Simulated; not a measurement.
A plane-wave DFT run (scalar-relativistic PAW potentials unless the input names others): input and command.

```yaml
crystal:
  lattice:
    - [4.104203818, 0.0, 0.0]
    - [0.0, 4.104203818, 0.0]
    - [0.0, 0.0, 4.104203818]
  atoms:
    - { symbol: Rb, position: [0.0, 0.0, 0.0] }
    - { symbol: Fe, position: [0.5, 0.5, 0.5], spin: 3.79 }
    - { symbol: F, position: [0.0, 0.5, 0.5] }
    - { symbol: F, position: [0.5, 0.0, 0.5] }
    - { symbol: F, position: [0.5, 0.5, 0.0] }
basis:
  ecutwfc: 420
kpoints:
  mp_grid: { grid: [12, 12, 12] }
hamiltonian:
  xc: pbe
scf:
  occupations: { method: tetrahedron_uncorrected }
  n_extra_bands: 1
output:
  forces: true
  eigenvalues: true
  stress: true
magnetization:
  spin_polarized: true
```

```bash
dft run input.yaml --threads 1 --pin off --max-ram 2560MiB --backend cpu --events-out ev --progress --plain --runs-dir out
```

Abridged log:
```
Error: inconsistent input (scf.n_extra_bands): n_bands = 24 cannot host the net starting moment |Σ_I m_I| = 3.7900 μB: with N_el = 46 the majority spin channel must hold (N_el + |M|)/2 = 24.8950 electrons at no more than one per band — at least 25 bands (24 bands cap the reachable moment at 2·n_bands − N_el = 2.0000 μB); raise scf.n_extra_bands until at least 25 bands are solved (omitted, it auto-derives to 30) or lower the seeds (crystal.atoms[].spin / magnetization.per_species / magnetization.initial_magnetization)
```

Apart from outputs, the input differs from a reference run on usual settings in kpoints.mp_grid.grid: [8, 8, 8] → [12, 12, 12]; scf.occupations.width: 0.1 → not typed; scf.occupations.method: "gaussian" → "tetrahedron_uncorrected"; scf.n_extra_bands: not typed → 1. The reference, at the same geometry (not necessarily relaxed), gave pressure 6.74 GPa, largest force 0.000 eV/Å, no gap on the mesh. The program refused this input.